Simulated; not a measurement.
Sensitivity of the gradients in Sr2B5H3O11 to the input

This input was run with an electronic-structure code:

```yaml
crystal:
  lattice:
    - [5.1171, -4.012, 0.0]
    - [5.1171, 4.012, 0.0]
    - [-3.9235753588, 0.0, 5.0433223617]
  atoms:
    - { symbol: Sr, position: [0.1725834945, 0.2339089668, 0.9138087573] }
    - { symbol: Sr, position: [0.7660910332, 0.8274165055, 0.0861912427] }
    - { symbol: B, position: [0.678803643, 0.1746395482, 0.7452243914] }
    - { symbol: B, position: [0.8253604518, 0.321196357, 0.2547756086] }
    - { symbol: B, position: [0.583517077, 0.416482923, 0.5] }
    - { symbol: B, position: [0.2666007489, 0.2666367764, 0.5074841256] }
    - { symbol: B, position: [0.7333632236, 0.7333992511, 0.4925158744] }
    - { symbol: H, position: [0.2427452924, 0.7572547076, 0.0] }
    - { symbol: H, position: [0.2606927115, 0.7060964701, 0.7126655645] }
    - { symbol: H, position: [0.2939035299, 0.7393072885, 0.2873344355] }
    - { symbol: O, position: [0.037685707, 0.2508595146, 0.4527754801] }
    - { symbol: O, position: [0.7491404854, 0.962314293, 0.5472245199] }
    - { symbol: O, position: [0.4273304442, 0.1677504238, 0.6732226147] }
    - { symbol: O, position: [0.8322495762, 0.5726695558, 0.3267773853] }
    - { symbol: O, position: [0.8308370228, 0.1691629772, 0.0] }
    - { symbol: O, position: [0.3120146694, 0.8239786688, 0.896256389] }
    - { symbol: O, position: [0.1760213312, 0.6879853306, 0.103743611] }
    - { symbol: O, position: [0.7301812172, 0.3779878254, 0.7377837859] }
    - { symbol: O, position: [0.6220121746, 0.2698187828, 0.2622162141] }
    - { symbol: O, position: [0.329601732, 0.3830755659, 0.4164249406] }
    - { symbol: O, position: [0.6169244341, 0.670398268, 0.5835750594] }
kpoints:
  mp_grid: { grid: [4, 4, 4] }
scf:
  occupations: { method: fermi_dirac, width: 0.02 }
hamiltonian:
  xc: pbe
  pseudopotentials: { kind: paw }
output:
  forces: true
  stress: true
  populations: true
  efg:
    quadrupole_moments_barn: { Sr: 0.305, B: 0.04059, H: 0.00285783, O: -0.02558 }
    contact_densities: true
basis:
  ecutwfc: "58.8 Ry"
```

It converged. Of its output the block on the nuclei alone is shown, without the SCF iterations, energies, forces and stress (one atom of each set):

```
--- PAW observables at the nuclei: V_zz in 10²¹ V/m², potentials from the cell's mean, atoms counted from 1 ---
  atom   1  Sr V_zz =    -3.956189   η = 0.3179   by run symmetry: allowed   C_q = -29.1764 MHz
            electrostatic potential = -5507.571609 V   contact ρ = 401062.481279 e/Å³
  atom   3  B  V_zz =    -0.378674   η = 0.9866   by run symmetry: allowed   C_q = -0.3717 MHz
            electrostatic potential = -321.375647 V   contact ρ = 485.570401 e/Å³
  atom   5  B  V_zz =    -0.568975   η = 0.3277   by run symmetry: allowed   C_q = -0.5584 MHz
            electrostatic potential = -321.299386 V   contact ρ = 485.569649 e/Å³
  atom   6  B  V_zz =    +2.372758   η = 0.1102   by run symmetry: allowed   C_q = +2.3288 MHz
            electrostatic potential = -322.002325 V   contact ρ = 486.598447 e/Å³
  atom   8  H  V_zz =    -0.251481   η = 0.6646   by run symmetry: allowed   C_q = -0.0174 MHz
            electrostatic potential = -38.792572 V   contact ρ = 2.212356 e/Å³
  atom   9  H  V_zz =    +4.008456   η = 0.0509   by run symmetry: allowed   C_q = +0.2770 MHz
            electrostatic potential = -39.183219 V   contact ρ = 3.041604 e/Å³
  atom  11  O  V_zz =    +8.002108   η = 0.0840   by run symmetry: allowed   C_q = -4.9495 MHz
            electrostatic potential = -620.663912 V   contact ρ = 2154.440885 e/Å³
  atom  13  O  V_zz =    +7.656264   η = 0.2401   by run symmetry: allowed   C_q = -4.7356 MHz
            electrostatic potential = -620.632502 V   contact ρ = 2154.519671 e/Å³
  atom  15  O  V_zz =    +9.703531   η = 0.3742   by run symmetry: allowed   C_q = -6.0018 MHz
            electrostatic potential = -621.162002 V   contact ρ = 2153.955325 e/Å³
  atom  16  O  V_zz =   +11.735714   η = 0.5490   by run symmetry: allowed   C_q = -7.2588 MHz
            electrostatic potential = -621.244140 V   contact ρ = 2155.430266 e/Å³
  atom  18  O  V_zz =    +8.643601   η = 0.7625   by run symmetry: allowed   C_q = -5.3463 MHz
            electrostatic potential = -621.209857 V   contact ρ = 2154.283272 e/Å³
  atom  20  O  V_zz =    +8.138258   η = 0.1173   by run symmetry: allowed   C_q = -5.0337 MHz
            electrostatic potential = -620.550136 V   contact ρ = 2154.508682 e/Å³
```

Task: Can these gradients be trusted, and how do they compare with a run on standard settings?

Result: As results of these settings, within the limits told below. Against the standard input the change is `basis.ecutwfc`: not typed → 58.8 Ry. A site carries the number of its first atom; V_zz in 10²¹ V/m².

| site | V_zz standard | η standard | V_zz here | η here |
| --- | --- | --- | --- | --- |
| Sr | -3.95 | 0.32 | -3.96 | 0.32 |
| B3 | -0.38 | 0.99 | -0.38 | 0.99 |
| B5 | -0.57 | 0.32 | -0.57 | 0.33 |
| B6 | 2.37 | 0.11 | 2.37 | 0.11 |
| H8 | -0.28 | 0.93 | -0.25 | 0.66 |
| H9 | 4.07 | 0.05 | 4.01 | 0.05 |
| O11 | 7.98 | 0.08 | 8.00 | 0.08 |
| O13 | 7.63 | 0.24 | 7.66 | 0.24 |
| O15 | 9.67 | 0.38 | 9.70 | 0.37 |
| O16 | 11.75 | 0.55 | 11.74 | 0.55 |
| O18 | 8.62 | 0.76 | 8.64 | 0.76 |
| O20 | 8.11 | 0.12 | 8.14 | 0.12 |

The largest change of V_zz is on H9, from 4.07 to 4.01. In per cent, |V_zz| changes by 0 on Sr, 0 on B, -2 on H, 0 on O (all sites that start above 0.5). Where |V_zz| stays above 0.1, η moves most on H8, from 0.93 to 0.66.

On the reference run: Without spin–orbit coupling (the program notes it for Sr) the gradients can shift by some per cent, and by up to a factor of two, as the program warns. The entry's hydrogen positions were far off; the other atoms hardly move on relaxation.

Cost: of two timed runs behind this (inputs of 21 atoms), the shorter needed 2.3 min of wall time and the longer 6.3 min, on one thread of AMD EPYC 7R43 (Zen 3). Launch command: `dft run input.yaml --threads 1 --pin off --max-ram 3072MiB --backend cpu --events-out ev --progress --plain --runs-dir out`. The hosts were shared, so the times are rough. The program was a development build.
